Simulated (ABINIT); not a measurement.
# SrO (Fm-3m) in ABINIT: notebook

The runs below take SrO through band structure, equation of state, with PBE, RPBE+D3(BJ), revPBE+D3(BJ), BP86.

All numbers are computed with ABINIT 10.8.3 (patched build); they aren't measurements. Logs are shortened: lines on timing, memory, paths and dates and some standing lists are left out, and cuts for length are marked. The log counts tension as positive stress, the text compression.

### 1 The crystal as given

Symmetry: Fm-3m, No. 225, cubic system. The conventional cell has a = 5.133 Å, b = 5.133 Å, c = 5.133 Å, α = 90.00°, β = 90.00°, γ = 90.00°. Around Sr (site symmetry m-3m) lie 6 O at 2.57 Å. O (site symmetry m-3m) has 6 Sr at 2.57 Å as nearest neighbours.

### 2 Band structure, PBE

Contents of run.abi:

```
# Datasets: ground state, then fixed potential
ndtset 2

# Pseudopotentials
pp_dirpath "./"
pseudos "Sr.GGA_PBE-JTH.xml, O.GGA_PBE-JTH.xml"

# Structure
acell 3*1.0
rprim
     0.0000000000     4.8496041536     4.8496041536
     4.8496041536     0.0000000000     4.8496041536
     4.8496041536     4.8496041536     0.0000000000
ntypat 2
znucl 38 8
natom 2
typat 1 2
xcart
     2.5663000000     2.5663000000     2.5663000000
     0.0000000000     0.0000000000     0.0000000000 Angstrom

# Plane-wave basis
ecut 23.0
pawecutdg 45.0

# Exchange and correlation
ixc 11

# Bands and occupations
occopt 3
tsmear 0.05 eV

# SCF cycle
nstep 100

# Output
iomode 3
prtwf 0
prteig 0
prtebands 0
enunit 1
prtden1 1
prtvha1 1
prtvclmb1 1
prtpot1 1

# Dataset 1
kptopt1 1
ngkpt1 9 9 9
nshiftk1 1
shiftk1 0.0 0.0 0.0
nband1 12
tolvrs1 1.0e-9

# Dataset 2: bands along G-X-W-K-G-L-U-W-L-K
iscf2 -2
getden2 1
nband2 18
nbdbuf2 4
tolwfr2 1.0e-11
kptopt2 -9
ndivsm2 8
prteig2 1
prtvol2 -3
kptbounds2
     0.0000000000     0.0000000000     0.0000000000
     0.5000000000     0.0000000000     0.5000000000
     0.5000000000     0.2500000000     0.7500000000
     0.3750000000     0.3750000000     0.7500000000
     0.0000000000     0.0000000000     0.0000000000
     0.5000000000     0.5000000000     0.5000000000
     0.6250000000     0.2500000000     0.6250000000
     0.5000000000     0.2500000000     0.7500000000
     0.5000000000     0.5000000000     0.5000000000
     0.3750000000     0.3750000000     0.7500000000
```

Potentials or basis: JTH PAW PBE v2.0.

On the command line:

```console
> abinit run.abi > log 2>&1
```

run.abo:

```text
.Version 10.8.3 of ABINIT
 DATASET    1 : space group Fm -3 m (#225); Bravais cF (face-center cubic)
================================================================================
 Values of the parameters that define the memory need for DATASET  1.
     intxc =       0    ionmov =       0      iscf =      17    lmnmax =      18
     lnmax =       6     mgfft =      30  mpssoang =       3    mqgrid =    3001
     natom =       2  nloc_mem =       2    nspden =       1   nspinor =       1
    nsppol =       1      nsym =      48    n1xccc =       1    ntypat =       2
    occopt =       3   xclevel =       2
       mpw =        1219          nfft =       27000          nkpt =          35
 PAW method is used; the additional fine FFT grid is defined by:
   mgfftf=        45    nfftf =     91125
================================================================================
================================================================================

 DATASET    2 : space group Fm -3 m (#225); Bravais cF (face-center cubic)
================================================================================
 Values of the parameters that define the memory need for DATASET  2.
     intxc =       0    ionmov =       0      iscf =      -2    lmnmax =      18
     lnmax =       6     mgfft =      30  mpssoang =       3    mqgrid =    3001
     natom =       2  nloc_mem =       2    nspden =       1   nspinor =       1
    nsppol =       1      nsym =      48    n1xccc =       1    ntypat =       2
    occopt =       3   xclevel =       2
       mpw =        1243          nfft =       27000          nkpt =         139
 PAW method is used; the additional fine FFT grid is defined by:
   mgfftf=        45    nfftf =     91125
================================================================================
================================================================================

--------------------------------------------------------------------------------
------------- Echo of variables that govern the present computation ------------
--------------------------------------------------------------------------------
 -outvars: echo values of preprocessed input variables --------
            acell      1.0000000000E+00  1.0000000000E+00  1.0000000000E+00 Bohr
              amu      8.76200000E+01  1.59994000E+01
             ecut      2.30000000E+01 Hartree
           enunit           1
           getden1          0
           getden2          1
             iscf1         17
             iscf2         -2
              ixc          11
           jdtset        1    2
           kptopt1          1
           kptopt2         -9
         kptrlatt        9    0    0      0    9    0      0    0    9
          kptrlen1     6.17253837E+01
          kptrlen2     3.00000000E+01
            natom           2
            nband1         12
            nband2         18
           nbdbuf1          0
           nbdbuf2          4
           ndtset           2
[... 1282 lines left out ...]
...

 Integrated electronic density in atomic spheres:
 ------------------------------------------------
 Atom  Sphere_radius  Integrated_density
    1        2.20670          7.35688296
    2        1.41465          4.51672397

================================================================================

 ----iterations are completed or convergence reached----

 Mean square residual over all n,k,spin=   39.655E-13; max=  99.910E-13
 reduced coordinates (array xred) for    2 atoms
       0.500000000342      0.500000000342      0.500000000342
       0.000000000342      0.000000000342      0.000000000342

 cartesian coordinates (angstrom) at end:
    1      2.56630000000000     2.56630000000000     2.56630000000000
    2      0.00000000175536     0.00000000175536     0.00000000175536
 length scales=  1.000000000000  1.000000000000  1.000000000000 bohr
              =  0.529177210544  0.529177210544  0.529177210544 angstroms
 Eigenvalues (   eV  ) for nkpt= 139  k points:
 kpt#   1, nband= 18, wtk=  1.00000, kpt=  0.0000  0.0000  0.0000 (reduced coord)
 -27.63513  -10.41814   -9.26586   -9.26586   -9.26586    4.65803    4.65803    4.65803
   8.70401   10.93172   10.93172   10.93172   13.11078   13.11078   17.14214   27.87445
  27.87609   27.87761
 kpt#   2, nband= 18, wtk=  1.00000, kpt=  0.0217  0.0000  0.0217 (reduced coord)
 -27.63427  -10.43688   -9.26764   -9.26764   -9.24679    4.62509    4.65549    4.65549
   8.73538   10.90588   10.95255   10.95255   13.11733   13.13876   17.18657   27.85174
  27.85291   27.85419
 kpt#   3, nband= 18, wtk=  1.00000, kpt=  0.0435  0.0000  0.0435 (reduced coord)
 -27.63170  -10.48863   -9.27295   -9.27295   -9.19432    4.53162    4.64810    4.64810
   8.82484   10.83070   11.01462   11.01462   13.13691   13.22157   17.31748   27.77738
  27.77882   27.81210
 kpt#   4, nband= 18, wtk=  1.00000, kpt=  0.0652  0.0000  0.0652 (reduced coord)
 -27.62746  -10.56322   -9.28169   -9.28169   -9.11944    4.39132    4.63651    4.63651
   8.96073   10.71251   11.11673   11.11673   13.16937   13.35565   17.52839   27.62384
  27.65640   27.96280
 kpt#   5, nband= 18, wtk=  1.00000, kpt=  0.0870  0.0000  0.0870 (reduced coord)
[... 525 lines left out ...]
  10.10029   12.14598   13.76757   14.45620   16.02505   17.56960   18.66657   20.83766
  21.67920   25.54280
 kpt# 137, nband= 18, wtk=  1.00000, kpt=  0.3929  0.3929  0.7143 (reduced coord)
 -27.45798  -11.29062   -9.99437   -9.50757   -8.76035    3.54111    3.99320    4.17052
   9.88262   12.28753   13.66424   14.60915   15.93046   17.52204   18.85611   20.67609
  21.78044   25.37881
 kpt# 138, nband= 18, wtk=  1.00000, kpt=  0.3839  0.3839  0.7321 (reduced coord)
 -27.45576  -11.21527  -10.04690   -9.52332   -8.82582    3.63561    4.04728    4.20301
   9.67532   12.44677   13.56806   14.75946   15.83724   17.50762   18.90646   20.60539
  21.80323   25.19132
 kpt# 139, nband= 18, wtk=  1.00000, kpt=  0.3750  0.3750  0.7500 (reduced coord)
 -27.45440  -11.15099  -10.08030   -9.53729   -8.88694    3.72393    4.09997    4.21670
   9.48137   12.61372   13.48240   14.89515   15.74991   17.53725   18.76661   20.68339
  21.74158   25.26401

== END DATASET(S) ==============================================================
================================================================================

 -outvars: echo values of variables after computation  --------
            acell      1.0000000000E+00  1.0000000000E+00  1.0000000000E+00 Bohr
           etotal1    -4.7314247474E+01
            fcart1    -0.0000000000E+00 -0.0000000000E+00 -0.0000000000E+00
                      -0.0000000000E+00 -0.0000000000E+00 -0.0000000000E+00
            rprim      0.0000000000E+00  4.8496041536E+00  4.8496041536E+00
                       4.8496041536E+00  0.0000000000E+00  4.8496041536E+00
                       4.8496041536E+00  4.8496041536E+00  0.0000000000E+00
           strten1    -1.0352102270E-04 -1.0352102270E-04 -1.0352102270E-04
                       0.0000000000E+00  0.0000000000E+00  0.0000000000E+00
           xangst      2.5663000000E+00  2.5663000000E+00  2.5663000000E+00
                       1.7553559541E-09  1.7553559541E-09  1.7553559541E-09
             xred      5.0000000034E-01  5.0000000034E-01  5.0000000034E-01
                       3.4200131616E-10  3.4200131616E-10  3.4200131616E-10
 Calculation completed.
```

It took 57 s on 1 thread of Arm Neoverse V1, shared host; peak memory 0.15 GiB.

Results:

```
Free energy                                           : -1287.4863 eV
Pressure                                              : 3.0 GPa
Band gap on the k mesh                                : 3.37 eV, indirect (least direct gap 3.45 eV)
Band gap along the path                               : 3.31 eV, indirect (least direct gap 3.38 eV)
Valence electrons inside the program's atomic spheres : Sr 7.36; O 4.52
```

Levels at the corners of the path, in eV from the valence-band top:
```
point  band 4  band 5  band 6  band 7  band 8  band 9  band 10  band 11  band 12  band 13
    Γ  -13.92  -13.92    0.00    0.00    0.00    4.05     6.27     6.27     6.27     8.45
    X  -14.30  -14.30   -0.40   -0.07   -0.07    3.31     7.89    10.27    10.38    11.20
    W  -14.61  -13.36   -1.11   -0.41   -0.41    6.06     6.06     8.71    11.22    11.44
    K  -14.20  -13.54   -0.93   -0.56   -0.44    4.82     7.96     8.82    10.24    11.09
    Γ  -13.92  -13.92    0.00    0.00    0.00    4.05     6.27     6.27     6.27     8.45
    L  -14.01  -12.76   -2.15   -1.12   -1.12    6.62     8.46     8.93     8.93    12.03
    U  -14.20  -13.54   -0.93   -0.56   -0.44    4.82     7.96     8.82    10.24    11.09
    W  -14.61  -13.36   -1.11   -0.41   -0.41    6.06     6.06     8.71    11.22    11.44
    L  -14.01  -12.76   -2.15   -1.12   -1.12    6.62     8.46     8.93     8.93    12.03
    K  -14.20  -13.54   -0.93   -0.56   -0.44    4.82     7.96     8.82    10.24    11.09
```

### 3 Band structure, PBE

run.abi, as its differences from that of step 2:

```diff
@@ -5,10 +5,10 @@
 pp_dirpath "./"
-pseudos "Sr.GGA_PBE-JTH.xml, O.GGA_PBE-JTH.xml"
+pseudos "Sr_ONCV_PBE-1.2.upf, O_ONCV_PBE-1.2.upf"
 
 # Structure
-acell 3*1.0
+acell 3*1.0 Angstrom
 rprim
-     0.0000000000     4.8496041536     4.8496041536
-     4.8496041536     0.0000000000     4.8496041536
-     4.8496041536     4.8496041536     0.0000000000
+     0.0000000000     2.5663000000     2.5663000000
+     2.5663000000     0.0000000000     2.5663000000
+     2.5663000000     2.5663000000     0.0000000000
 ntypat 2
@@ -17,9 +17,8 @@
 typat 1 2
-xcart
-     2.5663000000     2.5663000000     2.5663000000
-     0.0000000000     0.0000000000     0.0000000000 Angstrom
+xred
+     0.5000000000     0.5000000000     0.5000000000
+     0.0000000000     0.0000000000     0.0000000000
 
 # Plane-wave basis
-ecut 23.0
-pawecutdg 45.0
+ecut 42.0
 
@@ -40,3 +39,2 @@
 prtebands 0
-enunit 1
 prtden1 1
@@ -45,2 +43,3 @@
 prtpot1 1
+prtelf1 1
 
@@ -52,3 +51,3 @@
 nband1 12
-tolvrs1 1.0e-9
+tolvrs1 1.0e-10
 
@@ -63,3 +62,2 @@
 prteig2 1
-prtvol2 -3
 kptbounds2
```

Potentials or basis: SG15 NC PBE v1.2.

On the command line:

```console
> abinit run.abi > log 2>&1
```

Wall time 2.7 min (1 thread of Arm Neoverse V1, shared host); peak memory 0.19 GiB.

It converged, with:

| Property | Result |
| --- | --- |
| Free energy | -1285.3850 eV |
| Pressure | 3.1 GPa |
| Band gap on the k mesh | 3.37 eV, indirect (least direct gap 3.46 eV) |
| Band gap along the path | 3.31 eV, indirect (least direct gap 3.39 eV) |
| Valence electrons inside the program's atomic spheres | Sr 6.79; O 6.12 |

Levels at the corners of the path, in eV from the valence-band top:
```csv
point,band 4,band 5,band 6,band 7,band 8,band 9,band 10,band 11,band 12,band 13
Γ,-13.94,-13.94,0.00,0.00,0.00,4.05,6.27,6.27,6.27,8.46
X,-14.31,-14.31,-0.41,-0.08,-0.08,3.31,7.89,10.27,10.38,11.19
W,-14.62,-13.36,-1.12,-0.42,-0.42,6.06,6.06,8.71,11.21,11.44
K,-14.21,-13.54,-0.94,-0.56,-0.45,4.83,7.95,8.82,10.24,11.09
Γ,-13.94,-13.94,0.00,0.00,0.00,4.05,6.27,6.27,6.27,8.46
L,-14.02,-12.76,-2.16,-1.12,-1.12,6.61,8.47,8.92,8.92,12.02
U,-14.21,-13.54,-0.94,-0.56,-0.45,4.83,7.95,8.82,10.24,11.09
W,-14.62,-13.36,-1.12,-0.42,-0.42,6.06,6.06,8.71,11.21,11.44
L,-14.02,-12.76,-2.16,-1.12,-1.12,6.61,8.47,8.92,8.92,12.02
K,-14.21,-13.54,-0.94,-0.56,-0.45,4.83,7.95,8.82,10.24,11.09
```

### 4 Equation of state, RPBE+D3(BJ)

Contents of run.py:

```python
import json, os
import numpy as np
from ase.eos import EquationOfState
from ase.units import GPa
from ase.calculators.mixing import SumCalculator
from dftd3.ase import DFTD3
from ase.calculators.abinit import Abinit, AbinitProfile
from ase import Atoms

atoms = Atoms(['Sr', 'O'],
              cell=[[0.0, 2.5663, 2.5663], [2.5663, 0.0, 2.5663], [2.5663, 2.5663, 0.0]],
              scaled_positions=[[0.5, 0.5, 0.5], [0.0, 0.0, 0.0]],
              pbc=True)

profile = AbinitProfile(command='abinit', pp_paths=[os.path.abspath('pseudos')])
params = dict(
    pps='pawxml', xc='PBE',
    ecut=625.8619,
    pawecutdg=1224.5124,
    kptopt=1,
    ngkpt=[9, 9, 9],
    nshiftk=1,
    shiftk=[0.0, 0.0, 0.0],
    ixc=15,
    nband=12,
    occopt=3,
    tsmear=0.05,
    nstep=100,
    tolvrs=1e-09,
    prtwf=0,
    prtden=0,
)

cell0 = atoms.cell.copy()
volumes, energies = [], []
for i, x in enumerate([0.94, 0.96, 0.98, 1.0, 1.02, 1.04, 1.06]):
    atoms.set_cell(cell0 * x ** (1 / 3), scale_atoms=True)
    atoms.calc = SumCalculator([Abinit(profile=profile, directory=f'v{i}', **params), DFTD3(method='rpbe', damping='d3bj')])
    volumes.append(atoms.get_volume() / len(atoms))
    dft, disp = atoms.calc.mixer.calcs
    energies.append((dft.get_property('free_energy', atoms) + disp.get_property('energy', atoms)) / len(atoms))
    print(f'{x:5.2f} {volumes[-1]:10.5f} A^3/atom {energies[-1]:14.6f} eV/atom', flush=True)
    json.dump(dict(volumes=volumes, energies=energies), open('results.json', 'w'))
v0, e0, b0 = EquationOfState(volumes, energies, eos='sjeos').fit()
print(f'V0 {v0:.4f} A^3/atom  E0 {e0:.6f} eV/atom  B0 {b0 / GPa:.2f} GPa')
```

Potentials or basis: JTH PAW PBE v2.0.

On the command line:

```console
> python run.py
```

The log of the run:

```text
0.94   15.88730 A^3/atom    -644.469117 eV/atom
 0.96   16.22533 A^3/atom    -644.447292 eV/atom
 0.98   16.56336 A^3/atom    -644.421638 eV/atom
 1.00   16.90138 A^3/atom    -644.392561 eV/atom
 1.02   17.23941 A^3/atom    -644.360502 eV/atom
 1.04   17.57744 A^3/atom    -644.325940 eV/atom
 1.06   17.91547 A^3/atom    -644.288980 eV/atom
V0 14.6759 A^3/atom  E0 -644.507102 eV/atom  B0 140.46 GPa
```

abinit.in:

```text
ecut 625.8619 eV
ixc 15
kptopt 1
natom 2
nband 12
ngkpt
9 9 9
nshiftk 1
nsppol 1
nstep 100
occopt 3
pawecutdg 1224.5124 eV
prtden 0
prtwf 0
shiftk
0.0 0.0 0.0
tolvrs 1e-09
tsmear 0.05 eV
#Definition of the unit cell
acell
1.00000000000000 1.00000000000000 1.00000000000000 Angstrom
rprim
0.00000000000000 2.61663238618213 2.61663238618213
2.61663238618213 0.00000000000000 2.61663238618213
2.61663238618213 2.61663238618213 0.00000000000000
chkprim 0 # Allow non-primitive cells
#Definition of the atom types
ntypat 2
znucl 8 38
#Enumerate different atomic species
typat
 2 1
pseudos "./pseudos/O.GGA_PBE-JTH.xml,
./pseudos/Sr.GGA_PBE-JTH.xml"
#Definition of the atoms
xcart
4.94471858187940 4.94471858187940 4.94471858187940
0.00000000000000 0.00000000000000 0.00000000000000
chkexit 1 # abinit.exit file in the running directory terminates after the current SCF
```

abinit.abo:

```text
.Version 10.8.3 of ABINIT
 Symmetries : space group Fm -3 m (#225); Bravais cF (face-center cubic)
================================================================================
 Values of the parameters that define the memory need of the present run
     intxc =       0    ionmov =       0      iscf =      17    lmnmax =      18
[... 268 lines left out ...]
           strten     -2.8421853549E-05 -2.8421853549E-05 -2.8421853549E-05
                       0.0000000000E+00  0.0000000000E+00  0.0000000000E+00
           xangst      2.6166323861E+00  2.6166323861E+00  2.6166323861E+00
                      -9.8104767179E-11 -9.8104767179E-11 -9.8104767179E-11
             xred      4.9999999998E-01  4.9999999998E-01  4.9999999998E-01
                      -1.8746379449E-11 -1.8746379449E-11 -1.8746379449E-11
 Calculation completed.
```

It took 2.4 min on 1 thread of Arm Neoverse V1, shared host; peak memory 0.11 GiB.

What came out:

```yaml
Equilibrium_volume: "14.68 Å³/atom (rough: see the caveat)"
Bulk_modulus: 142 GPa (rough)
```

Energy against volume, from the lowest point:
| volume (Å³/atom) | energy (meV/atom) |
| --- | --- |
| 15.887 | 0.00 |
| 16.225 | 21.83 |
| 16.563 | 47.48 |
| 16.901 | 76.56 |
| 17.239 | 108.62 |
| 17.577 | 143.18 |
| 17.915 | 180.14 |

Caveat: pressures at fixed basis lie under the slope of the energies; the minimum lies near or beyond the end of the volumes run; the log and the count of SCF iterations are those of the last ABINIT call alone; the PAW data sets were made with another functional, which shifts forces and pressure a little.

### 5 Equation of state, revPBE+D3(BJ)

Contents of run.abi:

```
# Datasets: one volume each
ndtset 7
getwfk -1
scalecart1 3*0.9795861087
scalecart2 3*0.9864848297
scalecart3 3*0.9932883884
scalecart4 3*1.0000000000
scalecart5 3*1.0066227096
scalecart6 3*1.0131594038
scalecart7 3*1.0196128224

# Pseudopotentials
pp_dirpath "./"
pseudos "Sr.GGA_PBE-JTH.xml, O.GGA_PBE-JTH.xml"

# Structure
acell 3*1.0
rprim
     0.0000000000     4.8496041536     4.8496041536
     4.8496041536     0.0000000000     4.8496041536
     4.8496041536     4.8496041536     0.0000000000
ntypat 2
znucl 38 8
natom 2
typat 1 2
xred
     0.5000000000     0.5000000000     0.5000000000
     0.0000000000     0.0000000000     0.0000000000

# Plane-wave basis
ecut 625.861884 eV
pawecutdg 45.0

# k points
kptopt 1
ngkpt 9 9 9
nshiftk 1
shiftk 0.0 0.0 0.0

# Exchange and correlation
ixc 14
vdw_xc 7

# Bands and occupations
nband 12
occopt 3
tsmear 0.00183747

# SCF cycle
nstep 100
tolvrs 1.0e-9

# Output
iomode 3
prtwf 1
prtden 0
prteig 0
prtebands 0
```

On the command line:

```console
> abinit run.abi > log 2>&1
```

It took 2 min on 1 thread of Arm Neoverse V1, shared host; peak memory 0.15 GiB.

The run converged. Its results:

| Quantity | Value |
| --- | --- |
| Equilibrium volume | 17.10 Å³/atom |
| Bulk modulus | 87 GPa |
| Pressure derivative of the bulk modulus | 4.5 |

Energy against volume, from the lowest point:
```
volume (Å³/atom)  energy (meV/atom)
          15.887              26.38
          16.225              13.06
          16.563               4.52
          16.901               0.31
          17.239               0.00
          17.577               3.12
          17.915               9.37
```

Caveat: pressures at fixed basis lie under the slope of the energies; the PAW data sets were made with another functional, which shifts forces and pressure a little. Zero-point motion and thermal expansion aren't in these numbers.

(Part 1 of 2 ends here.)
